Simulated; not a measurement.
Relaxing TaMo

Level of theory: DFT PBE, scalar-relativistic, plane waves, PAW. (420 eV cutoff, 16×16×10 k-mesh, Gaussian smearing of 0.10 eV, no spin polarisation)

What was changed in VMo: V → Ta on all its sites, cell and atoms relaxed.

Spin–orbit coupling is left out, which can shift energies with elements as heavy as these.

Input:

```yaml
crystal:
  lattice:
    - [1.6103647705, -2.3257060269, 0.0]
    - [1.6103647705, 2.3257060269, 0.0]
    - [0.0, 0.0, 4.5076164383]
  atoms:
    - { symbol: Ta, position: [0.5, 0.5, 0.5] }
    - { symbol: Mo, position: [0.0, 0.0, 0.0] }
basis:
  ecutwfc: 420
kpoints:
  mp_grid: { grid: [16, 16, 10] }
hamiltonian:
  xc: pbe
scf:
  occupations: { method: gaussian, width: 0.1 }
output:
  forces: true
  stress: true
  eigenvalues: true
relax:
  adjacent_minimum: "off"
  f_tol: 0.01
  max_steps: 60
  cell: { stress_tol: 0.1 }
```

F is the free energy. Steps run on the plane waves of an earlier cell, but the last one, and at times one on the way, on a freshly chosen basis, so a repeated geometry can differ a little in energy.

Steps:

```tsv
step	F − F(1) (eV)	largest force component (eV/Å)	V (Å³/atom)	P (GPa)
1	0.0000	0.000	16.882	0.10
2	0.0018	0.000	16.918	-0.28
3	-0.0011	0.000	16.891	0.01
4	-0.0011	0.000	16.891	0.02
5	-0.0011	0.000	16.891	0.02
```

Relaxed structure:

```xyz
2
Lattice="1.6182 -2.3285 0.0000 1.6182 2.3285 0.0000 0.0000 0.0000 4.4828" Properties=species:S:1:pos:R:3 pbc="T T T"
Ta    1.6182    0.0000    2.2414
Mo    0.0000    0.0000    0.0000
```

Symmetry: Cmmm, No. 65, orthorhombic system. The conventional cell has a = 3.236 Å, b = 4.657 Å, c = 4.483 Å, α = 90.00°, β = 90.00°, γ = 90.00°. Around Ta (site symmetry mmm) lie 4 Mo at 2.76 Å and 4 Ta at 2.84 Å. Around Mo (site symmetry mmm) lie 4 Ta at 2.76 Å and 4 Mo at 2.84 Å.

The run converged. The run took roughly 30 core-seconds.